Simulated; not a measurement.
**Work and stress of cleavage in W2N**

Level of theory: DFT PBEsol, scalar-relativistic, plane waves, PAW. Settings: plane waves to 420 eV, k-mesh 16×16×3 (Γ-centred), Gaussian smearing 0.15 eV. Spin–orbit coupling is left out, which can shift energies with elements as heavy as these. No spin polarisation. Energies are free energies at this smearing, counted from the undisturbed cell; pressure is positive in compression.

Zero of the scan (relaxed at this level; with this scan's settings it stands at 0.1 GPa; it needn't be the usual structure):

```yaml
crystal:
  lattice:
    - [-2.80246, 0.00000, 0.00000]
    - [-1.40123, -2.42701, 0.00000]
    - [0.00000, 0.00000, 17.45168]
  atoms:
    - { symbol: W, position: [0.00000, 0.00000, 0.73588] }
    - { symbol: W, position: [0.00000, 0.00000, 0.58402] }
    - { symbol: W, position: [0.33333, 0.33333, 0.92247] }
    - { symbol: W, position: [0.66667, 0.66667, 0.39743] }
    - { symbol: W, position: [0.33333, 0.33333, 0.07756] }
    - { symbol: W, position: [0.66667, 0.66667, 0.24234] }
    - { symbol: N, position: [0.00000, 0.00000, 0.15995] }
    - { symbol: N, position: [0.33333, 0.33333, 0.81063] }
    - { symbol: N, position: [0.66667, 0.66667, 0.50927] }
```

The cut lies on the cell's a–b face, a (0 0 1) plane (indices in the standard cell, whose axes needn't be the Cartesian ones shown) of area 6.80 Å², between layers 2.71 Å apart. Vector c is lengthened by d along the normal with the atoms' Cartesian places fixed: one unrelaxed cut a cell. The traction is positive where the two halves pull on each other.

| d (Å) | energy (J/m²) | traction (GPa) |
| --- | --- | --- |
| -0.30 | 0.99 | -76.7 |
| -0.15 | 0.20 | -30.0 |
| 0.00 | 0.00 | -0.1 |
| 0.25 | 0.29 | 17.7 |
| 0.50 | 0.72 | 15.5 |
| 0.75 | 1.06 | 12.2 |
| 1.00 | 1.35 | 11.2 |
| 1.50 | 1.86 | 9.0 |
| 2.00 | 2.23 | 5.7 |
| 3.00 | 2.54 | 1.3 |
| 4.50 | 2.61 | 0.1 |
| 6.00 | 2.61 | 0.0 |

**Question.** What are the work of separation and the cleavage stress, and do they fit the universal binding curve?

**Answer.** The energy levels off near W ≈ 2.61 J/m² (the traction is down to 0.0 GPa), the energy of the two unrelaxed faces, 1.31 J/m² each on average. The largest sampled traction is 17.7 GPa at d = 0.25 Å, and a parabola through it and its two neighbours peaks at σ_max ≈ 19.2 GPa, d ≈ 0.35 Å. The curve E = W[1 − (1 + d/ℓ)exp(−d/ℓ)] peaks in traction at d = ℓ with σ_max = W/(eℓ); with 1 J/m² per Å = 10 GPa this W and σ_max give ℓ = 0.50 Å. A parabola through that curve at the same three d peaks at 0.44 Å, against 0.35 Å here, so the traction peaks closer in than on that curve. Real crystals break at far lower stress, because cracks concentrate it, and on the plane of lowest W, which needn't be this one.

The cut is rigid; relaxing the faces lowers these energies and usually the stresses.

In a metal these slopes depend on the k mesh and the smearing.

Cost: 12 runs of about 8 core-minutes in all, on Intel Xeon Platinum 8488C (Sapphire Rapids) (shared hosts).